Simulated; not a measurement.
# NiSb2: do energies and stresses tell the same story?

Computed with an electronic-structure code, DFT PBEsol, scalar-relativistic, plane waves, PAW.

Cutoff 420 eV; k points 8×6×10 on the computed 6-atom cell (Γ-centred); Gaussian smearing, width 0.10 eV; no spin polarisation.

Relaxed cell: Pnnm, a = 5.150 Å, b = 6.275 Å, c = 3.831 Å, α = 90.00°, β = 90.00°, γ = 90.00°, 6 atoms in the primitive cell. Whether it is the stable form of this composition wasn't checked.

Energies at zero smearing and pressures from the stress tensor, at volumes with shape and atoms relaxed:
```tsv
V (Å³/atom)	E − E(first) (meV/atom)	P (GPa)
19.399	0.00	7.17
20.018	-19.91	3.28
20.637	-26.02	0.00
21.257	-20.53	-2.75
21.876	-5.23	-5.07
```

Check P = −dE/dV between neighbouring volumes, and get the bulk modulus from the pressures alone.

With 1 eV/Å³ = 160.2 GPa:
```
middle V (Å³/atom)  −ΔE/ΔV (GPa) mean P (GPa)
            19.709         5.152         5.226
            20.328         1.583         1.643
            20.947        -1.423        -1.374
            21.566        -3.957        -3.911
```

The two differ by 0.07 GPa at most. The mean of two end pressures misses the average over a step by about ΔV² P″/12, up to 0.06 GPa here; with that taken off 0.02 GPa remains. Around V = 20.637 Å³/atom, the two neighbours give B = −V ΔP/ΔV = 20.637 × 6.03 / 1.238 = 100.5 GPa, against B0 = 100.0 GPa from the Birch–Murnaghan fit of the energies.

Spin-orbit coupling is left out, which matters for the bands of heavy elements. Spin polarisation was left out, and a magnetic state may lie lower.

A ferromagnetic start lost its moments in a first run, so spin was left out; other magnetic orders weren't tried.

Wall times with 6 atoms in the input, where recorded: PBEsol fixed-volume relaxation (4 runs), 3.7 to 4.2 min each; PBEsol single point, 4.8 min; PBEsol cell relaxation, 6.7 min. They ran on one thread of Arm Neoverse V1. Launch command: `dft run input.yaml --threads 1 --pin off --max-ram 2560MiB --backend cpu --events-out ev --progress --plain --runs-dir out`. The times give a sense of scale, and aren't a controlled comparison. The hosts were shared, and the program was a development build.
